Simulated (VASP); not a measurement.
Wanted: the native input for a VASP 6.6.1 run.

| Item | Value |
| --- | --- |
| Task | single point |
| Functional | PBE0(alpha) |
| Potentials or basis | VASP PAW PBE potentials, release 64 (Ti_sv, S) |
| Cutoff | 520 eV |
| k mesh | 5 × 5 × 4 |
| Occupations | fermi-dirac, width 0.05 eV |
| Spin | no spin polarisation |
| Share of exact exchange | 0.5 |
| Grid for exact exchange (PRECFOCK) | Fast |
| Exchange at q = 0 | truncated |
| Further INCAR settings | ALGO = Normal; EDIFF = 1e-06; NBANDS = 16 |

Crystal: TiS.

```xyz
2
Lattice="3.2672 0.0000 0.0000 -1.6336 2.8295 0.0000 0.0000 0.0000 3.2171" Properties=species:S:1:pos:R:3 pbc="T T T"
Ti    1.6336    0.9432    0.0000
S     0.0000    0.0000    1.6085
```

The cell comes from a database or a generator and needn't be the stable form of this composition.

These files were run (other wordings do the same):

POSCAR

```
TiS
1.0
    3.2671707815      0.0000000000      0.0000000000
   -1.6335853908      2.8294528953      0.0000000000
    0.0000000000      0.0000000000      3.2170621100
Ti S
1 1
Direct
    0.6666666667      0.3333333333      0.0000000000
    0.0000000000      0.0000000000      0.5000000000
```

INCAR.step1

```
SYSTEM = TiS
PREC = Accurate
ENCUT = 520
EDIFF = 1E-5
ISMEAR = -1
SIGMA = 0.05
LREAL = .FALSE.
LASPH = .TRUE.
NELM = 60
ALGO = Normal
ISIF = 2
LWAVE = .TRUE.
LCHARG = .FALSE.
NBANDS = 16
GGA = PE
```

INCAR.step2

```
SYSTEM = TiS
PREC = Accurate
ENCUT = 520
EDIFF = 1E-6
ISMEAR = -1
SIGMA = 0.05
LREAL = .FALSE.
LASPH = .TRUE.
NELM = 60
ALGO = Normal
ISIF = 2
LWAVE = .FALSE.
LCHARG = .FALSE.
GGA = PE
LHFCALC = .TRUE.
AEXX = 0.5
PRECFOCK = Fast
HFRCUT = -1
NBANDS = 16
ISTART = 1
```

KPOINTS

```
Automatic mesh
0
G
  5 5 4
  0 0 0
```

Potentials or basis: VASP PAW PBE potentials, release 64 (Ti_sv, S).

The run is started by

```console
$ cat potpaw_PBE.64/Ti_sv/POTCAR potpaw_PBE.64/S/POTCAR > POTCAR
$ cp INCAR.step1 INCAR
$ mpirun -np 1 vasp_std > vasp.out
$ cp INCAR.step2 INCAR
$ mpirun -np 1 vasp_std > vasp.out
```

Results of the run:

* Pressure: -9.0 GPa
* Band gap on the k mesh: none (metal or under the smearing width)

Caveat: the k mesh is coarse (spacing up to 0.49 Å⁻¹), so the values aren't converged, least of all with exact exchange; the PAW data sets were made with another functional, which shifts forces and pressure a little.

It took 4.4 min on 1 thread of AMD EPYC 9R45 96-Core Processor (Zen 5), with other jobs on the host, peak memory 0.11 GiB.
